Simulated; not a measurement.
Input and command of a calculation (plane waves; scalar-relativistic PAW potentials unless the input names others):

```yaml
crystal:
  lattice:
    - [2.8363427619, -0.1132176851, -0.0146446169]
    - [-1.5162207724, 2.23164601, 0.0247805913]
    - [-0.04813315, 0.0662578236, 10.3893878584]
  atoms:
    - { symbol: Al, position: [0.0091103838, 0.0060195843, -0.0006981859], spin: 2.0 }
    - { symbol: Al, position: [0.3296235064, 0.6647680852, 0.2510548297] }
    - { symbol: Al, position: [-0.0060706961, -0.0019501118, 0.4993553844] }
    - { symbol: Al, position: [0.6673368058, 0.3311624423, 0.7502879718] }
basis:
  ecutwfc: 420
kpoints:
  mp_grid: { grid: [12, 12, 4] }
hamiltonian:
  xc: pbesol
scf:
  occupations: { method: gaussian, width: 0.15 }
  max_iter: 60
output:
  forces: true
  eigenvalues: true
  stress: true
```

```bash
dft run input.yaml --threads 2 --pin off --max-ram 5120MiB --backend cpu --events-out ev --progress --plain --runs-dir out
```

What is wrong with this input?

The program refuses it, because of a moment without spin polarisation (crystal.atoms[0].spin: not typed → 2.0). Without that key it is accepted.

Abridged log:
```
Error: inconsistent input (magnetization.spin_polarized): false but per-atom `spin:`, `per_species`, `initial_magnetization`, `magnetic_field`, or `spin_locking` is set
```